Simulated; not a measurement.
Level of theory: DFT PBE, scalar-relativistic, plane waves, PAW. All cells share a 420 eV cutoff and Γ-centred k meshes spaced at most about 0.3 Å⁻¹ (about 0.25 or finer for metals, 2π included). No spin polarisation in the final relaxations.

Temperature and zero-point effects are left out.

Two forms of ZrSeS were relaxed alike.

A.

```cif
data_structure
_symmetry_space_group_name_H-M 'Immm'
_symmetry_Int_Tables_number 71
_cell_length_a 4.8740
_cell_length_b 5.2080
_cell_length_c 6.9595
_cell_angle_alpha 90.000
_cell_angle_beta 90.000
_cell_angle_gamma 90.000
_cell_volume 176.66
loop_
_atom_site_label
_atom_site_type_symbol
_atom_site_symmetry_multiplicity
_atom_site_Wyckoff_symbol
_atom_site_fract_x
_atom_site_fract_y
_atom_site_fract_z
_atom_site_occupancy
Zr1 Zr 2 c 0.00000 0.00000 0.50000 1
Se1 Se 2 b 0.50000 0.00000 0.00000 1
S1 S 2 d 0.50000 0.00000 0.50000 1
```

B.

```cif
data_structure
_symmetry_space_group_name_H-M 'P-6m2'
_symmetry_Int_Tables_number 187
_cell_length_a 4.7539
_cell_length_b 4.7539
_cell_length_c 3.6428
_cell_angle_alpha 90.000
_cell_angle_beta 90.000
_cell_angle_gamma 120.000
_cell_volume 71.30
loop_
_atom_site_label
_atom_site_type_symbol
_atom_site_symmetry_multiplicity
_atom_site_Wyckoff_symbol
_atom_site_fract_x
_atom_site_fract_y
_atom_site_fract_z
_atom_site_occupancy
Zr1 Zr 1 a 0.00000 0.00000 0.00000 1
Se1 Se 1 e 0.66667 0.33333 0.00000 1
S1 S 1 c 0.33333 0.66667 0.00000 1
```

Question: Which is lower in energy, and by how much?

Answer: A is lower, by 147 meV/atom. A has space group Immm (No. 71), 29.4 Å³/atom and no gap on its mesh; B has space group P-6m2 (No. 187), 23.8 Å³/atom and no gap. Counting S or Se atoms around Zr (for each partner element, those within 1.25 times its shortest distance or 1.15 times the sum of covalent radii, where it is the nearest in units of that sum or under 1.3), A has Zr 4 and B has Zr 6. In A, Zr has 2 S at 2.44 Å and 2 Se at 2.60 Å; Se has 2 Zr at 2.60 Å; around S lie 2 Zr at 2.44 Å. In B, Zr has 3 S at 2.74 Å and 3 Se at 2.74 Å; Se has 3 S at 2.74 Å and 3 Zr at 2.74 Å; S has 3 Zr at 2.74 Å and 3 Se at 2.74 Å. Both come from invented guesses. A third cell relaxed alike, in P3m1 (a Materials Project cell), lies 0.93 eV/atom below the lower of the two.

Weakly bound directions are ill-defined at this level, which has no dispersion term (Immm), and this can change margins and order among such cells. Cells relaxed within their symmetry can be saddle points.

Time and hardware: 3 of the runs behind this (PBE cell relaxation; inputs of 3 atoms) needed 29 s to 5 min of wall time each, on one thread of Intel Xeon Platinum 8259CL (Skylake/Cascade Lake). Launch command: `dft run input.yaml --threads 1 --pin off --max-ram 2560MiB --backend cpu --events-out ev --progress --plain --runs-dir out`. The hosts were shared with other jobs. The program was a development build.
